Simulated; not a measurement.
Here is a calculation.

The input input.yaml:

```yaml
crystal:
  lattice:
    - [3.99680262, 0.0, 0.0]
    - [0.0, 2.26940313, 3.0597332]
    - [0.0, -2.26940313, 3.0597332]
  atoms:
    - { symbol: La, position: [0.0, 0.00053969, 0.00053969] }
    - { symbol: Ni, position: [0.5, 0.61157844, 0.61157844], spin: 1.0 }
    - { symbol: C, position: [0.5, 0.15180245, 0.45107842] }
    - { symbol: C, position: [0.5, 0.45107842, 0.15180245] }
hamiltonian:
  xc: pbe
  pseudopotentials: { kind: paw }
magnetization:
  spin_polarized: true
kpoints:
  mp_grid: { grid: [7, 7, 7] }
scf:
  occupations: { method: gaussian, width: 0.016 }
output:
  forces: true
  stress: true
  eigenvalues: true
```

Potentials or basis: built-in PAW.

The run is started by

```console
$ dft run input.yaml --threads 2 --pin off --max-ram 5632MiB --backend cpu --events-out ev --progress --plain --runs-dir out
```

(1) Estimate the largest force.

(2) What does it give for the absolute moment?

(3) What does it give for the band gap on the k mesh?

Results:

(1) 0.113 eV/Å.

(2) 0.06 μB per cell.

(3) none (metal or under the smearing width).

Caveat: the starting moments weren't kept.

Run time: the PBE single point behind this (4 atoms in its input) needed 18 s of wall time on 2 threads of Intel Xeon Platinum 8259CL (Skylake/Cascade Lake), with a peak memory of 0.54 GiB. The host was shared, so the time is rough. The program was a development build.
